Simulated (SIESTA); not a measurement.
Runs of SIESTA 5.4.2 on CrTe2. The cell holds a slab with vacuum, 6 atoms: a = 3.863 Å, b = 3.863 Å, c = 24.273 Å, α = 90.00°, β = 90.00°, γ = 120.00°. 

```tsv
level	U	gap on the mesh (eV)	moment (μB)	largest force (eV/Å)
PBE	-	none	5.06	(a)
PBE+U	Cr d U = 8 eV	none	(b)	1.35
PBE+U	Cr d U = 4 eV	none	5.55	0.86
PBE+U	Cr d U = 2 eV	none	(c)	0.56
PBE+U	Cr d U = 6 eV	none	5.73	1.13
```

Alike in all rows: task density of states; potentials or basis PseudoDojo 0.4 standard (PBE files), DZP (energy shift 0.003 Ry; two zetas on semicore shells); spin collinear, ferromagnetic start; cell as given; k mesh 8 × 8 × 1; smearing fermi-dirac 0.05 eV; grid cutoff 800 Ry; energy shift 0.003 Ry.

Question: Estimate the missing entries.

Answer: (a) 0.30; (b) 5.88; (c) 5.31.

Caveats: the basis of atomic orbitals isn't converged, which shifts pressures, moduli and gaps; only a ferromagnetic start was run, and an antiferromagnetic order may lie lower in energy; the U is typed as a test and isn't derived for this compound (some runs).

A k mesh can miss the band edges, and the runs leave out spin-orbit coupling on Te.

A gap of «none» marks a metal or a gap under the smearing width.

Run times: 5 timed runs behind this (inputs of 6 atoms) took 4 to 10 min of wall time each (median 6.8 min), on one thread of Arm Neoverse V2. Launch command of the longest: `siesta < CrTe2.fdf > CrTe2.out 2>&1`. The hosts were shared, so the times are rough.
